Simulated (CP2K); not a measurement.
NbW under changes of volume

One of the cells (16.911 Å³/atom); the others are scaled copies at fixed shape and fractional positions:

```
W Nb
1.0
     2.79024    0.00000    0.00000
    -0.91508    2.63592    0.00000
     0.00000    0.00000    4.59849
W Nb
1 1
Direct
  0.50000 0.50000 0.50000
  0.00000 0.00000 0.00000
```

The cell comes from a database or a generator and needn't be the stable form of this composition.

| Item | Value |
| --- | --- |
| Program | CP2K 2026.2 |
| Functional | PBEsol |
| Potentials or basis | POTENTIAL_UZH W GTH-PBE-q14, Nb GTH-PBE-q13; TZVP-MOLOPT-PBE-GTH basis |
| Density cutoff | 6123 eV |
| k mesh | 10 × 10 × 6 |
| Occupations | fermi-dirac, width 0.05 eV |
| Spin | no spin polarisation |

```csv
volume (Å³/atom),energy over the lowest point (meV/atom),pressure (GPa)
15.896,19.18,10.3
16.234,3.66,4.4
16.572,0.00,-0.8
16.911,6.99,-5.6
17.249,?,?
17.587,48.73,-13.7
17.925,81.62,-17.2
```

What does the run at 17.249 Å³/atom give?

Energy over the lowest point 23.57 meV/atom; pressure -9.9 GPa.

Worked out: A Birch-Murnaghan fit of order 3 (a polynomial in V^(-2/3)) to the other rows has its minimum at 16.51 Å³/atom with B0 = V·E''(V) = 251 GPa and B' = 4.2 at fixed shape and positions, which overstates the stiffness. It gives 23.56 meV/atom at 17.249 Å³/atom, against the run's 23.57, and -dE/dV = -10.0 GPa, against -9.9.

Energies are extrapolated to zero smearing.

Caveats: the potentials were made for another functional, which shifts forces and pressure; the basis of atomic orbitals isn't converged, which shifts pressures, moduli and gaps.

Time and hardware: 7 timed runs behind this (PBEsol single point; inputs of 2 atoms) needed 1.7 to 2.5 min of wall time each (median 2.2 min), on one thread of Intel Xeon Platinum 8488C (Sapphire Rapids). Launch command: `OMP_NUM_THREADS=1 cp2k.psmp -i nbw_eos.inp -o nbw_eos.out`. The hosts were shared with other jobs, which can slow a run.
